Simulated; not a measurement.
Runs of the program on NaCrO2. It takes space group R-3m (No. 166, trigonal). The conventional cell has a = 2.991 Å, b = 2.991 Å, c = 15.762 Å, α = 90.00°, β = 90.00°, γ = 120.00°. Cr (site symmetry -3m) has 6 O at 2.02 Å as nearest neighbours. Around Na (site symmetry -3m) lie 6 O at 2.34 Å. O (site symmetry 3m) is surrounded by 3 Cr at 2.02 Å. The cell is a database's computed one.

```csv
task,level,cell,smearing,points for each segment of the path,gap on the mesh (eV),pressure (GPa),moment (μB),largest force (eV/Å)
relaxation of cell and atoms,BLYP,relaxed,fermi-dirac 0.05 eV,-,1.41,0.0,3.00,-
single point,PBE,as given,gaussian 0.012 eV,-,1.33,4.3,3.00,0.04
band structure,PBE,as given,fermi-dirac 0.05 eV,14,1.33,4.3,3.00,0.04
band structure,BLYP,as given,fermi-dirac 0.05 eV,14,1.24,(a),3.00,0.19
single point,PBE,as given,gaussian 0.011 eV,-,1.33,4.3,3.00,0.04
```

Alike in all rows: potentials or basis built-in PAW; spin collinear, ferromagnetic start; k mesh 10 × 10 × 10; cutoff (eV) 420.

Task: Estimate the missing entries.

Result: (a) 8.8.

Caveats: a cell with one magnetic atom can't hold antiferromagnetic order, which such compounds often take; the PAW data sets come from PBE, with cores solved anew for the run's functional, which leaves a small shift of forces and pressure (some runs); the plane-wave basis is chosen anew once the cell has moved, so the energies of steps on either side of that aren't comparable (some runs).

A k mesh can miss the band edges.

Wall-clock times with 4 atoms in the input: PBE single point (2 runs), 11 s each; BLYP band structure, 13 s; PBE band structure, 17 s; BLYP cell relaxation, 88 s. They ran on 2 threads of Arm Neoverse V1 or Arm Neoverse V2. Launch command: `dft run input.yaml --threads 2 --pin off --max-ram 5632MiB --backend cpu --events-out ev --progress --plain --runs-dir out`. This isn't a like-for-like benchmark. The hosts were shared, and the program was a development build.
